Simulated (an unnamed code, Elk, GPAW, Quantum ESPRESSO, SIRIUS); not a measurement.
# AlPt: programs and potentials compared

```
Pt Al
1.0
     3.09155    0.00000    0.00000
     0.00000    3.09155    0.00000
     0.00000    0.00000    3.09155
Pt Al
1 1
Direct
  0.50000 0.50000 0.50000
  0.00000 0.00000 0.00000
```

Measurements of this composition are mostly on another form, of space group No. 198.

Alike in all runs: task equation of state; functional PBEsol; k mesh 9 × 9 × 9; occupations fermi-dirac, width 0.05 eV; no spin polarisation; no spin-orbit coupling.

| program and potentials | plane-wave cutoff (eV) | notes | equilibrium volume (Å³/atom) | bulk modulus (GPa) |
| --- | --- | --- | --- | --- |
| Elk, all-electron APW+lo, large basis | - | - | 14.34 | 201.8 |
| SIRIUS, PseudoDojo 0.4.1 PBEsol standard (scalar relativistic) | 1152 | - | 14.32 | 203.3 |
| Quantum ESPRESSO, GBRV 1.5 PBEsol | 612 | - | 14.31 | 203.1 |
| GPAW, PAW data sets generated for this functional | 600 | - | 14.37 | 200.8 |
| unnamed code, all-electron LAPW, scalar-relativistic | - | - | 14.33 | 201.8 |

The equilibrium volume spans 14.31 (Quantum ESPRESSO, GBRV 1.5 PBEsol) to 14.37 Å³/atom (GPAW, PAW data sets generated for this functional), with all-electron results at 14.33 to 14.34. The bulk modulus spans 200.8 (GPAW, PAW data sets generated for this functional) to 203.3 GPa (SIRIUS, PseudoDojo 0.4.1 PBEsol standard (scalar relativistic)), with all-electron results at 201.8. For a metal such a mesh isn't converged, which the comparison doesn't need.

Differences between rows come from potentials, basis sets and numerical settings, since the functional is the same but for its coding. Runs on potential files found faulty are left out.

Wall times with 2 atoms in the input: PBEsol equation of state in the unnamed code, 70 s on one thread, on Arm Neoverse V1 or Arm Neoverse V2. Time covers all that its run computed. The hosts were shared, and the unnamed code was a development build. Quantum ESPRESSO was version 7.5.
